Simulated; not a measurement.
**ScB2: single point with PBE**

Crystal: ScB2.

```
Sc B
1.0
     3.15000    0.00000    0.00000
    -1.57500    2.72798    0.00000
     0.00000    0.00000    3.52000
Sc B
1 2
Cartesian
  0.0351 -0.0196 -0.0256
  1.4984 0.9396 1.7622
  0.0528 1.8035 1.7156
```

The cell isn't the ideal one: atoms moved at random, drawn with an rms of 0.05 Å.

```yaml
Program: an electronic-structure code
Task: single point
Functional: PBE
Potentials_or_basis: all-electron LAPW, scalar-relativistic
Cutoff: 328 eV (chosen from the basis error)
Basis_error_allowed: 0.001 eV/atom
k_mesh: 10 × 10 × 8
Occupations: fermi-dirac, width 0.05 eV
Spin: no spin polarisation
```

The pressure is 0.9 GPa and the largest force is 2.154 eV/Å. The band gap on the k mesh is none (metal or under the smearing width). The loewdin charges are Sc +0.90; B -0.44 e.

Forces in eV/Å, atoms in the order of the input:
```
Sc  -0.400  0.224  0.049
B    1.931 -0.892 -0.340
B   -1.530  0.669  0.291
```

Stress tensor (GPa, compression positive):
```
 1.28  0.17 -0.03
 0.17  0.24 -0.03
-0.03 -0.03  1.12
```

Levels at points of the mesh, in eV from the Fermi level:
```
              k point  band 13  band 14  band 15  band 16  band 17  band 18
   (0.00, 0.00, 0.00)    -1.53    -0.45    -0.35     3.97     4.09     4.45
  (0.00, 0.00, -0.50)    -0.44     1.17     1.60     2.31     2.41     2.42
  (0.00, -0.50, 0.00)    -2.09    -2.03    -0.48     3.29     3.92     4.98
 (0.00, -0.50, -0.50)    -2.94    -2.04    -1.83     4.31     5.07     5.14
  (-0.50, 0.00, 0.00)    -2.19    -2.18    -0.50     3.33     4.13     4.99
 (-0.50, 0.00, -0.50)    -3.05    -1.97    -1.89     4.34     5.08     5.15
 (-0.50, -0.50, 0.00)    -1.68    -1.60    -0.37     2.79     3.32     4.96
(-0.50, -0.50, -0.50)    -2.81    -2.48    -1.37     4.21     5.14     5.73
```

Run time: 49 s on 2 threads of Arm Neoverse V2, with other jobs on the host, peak memory 0.7 GiB.
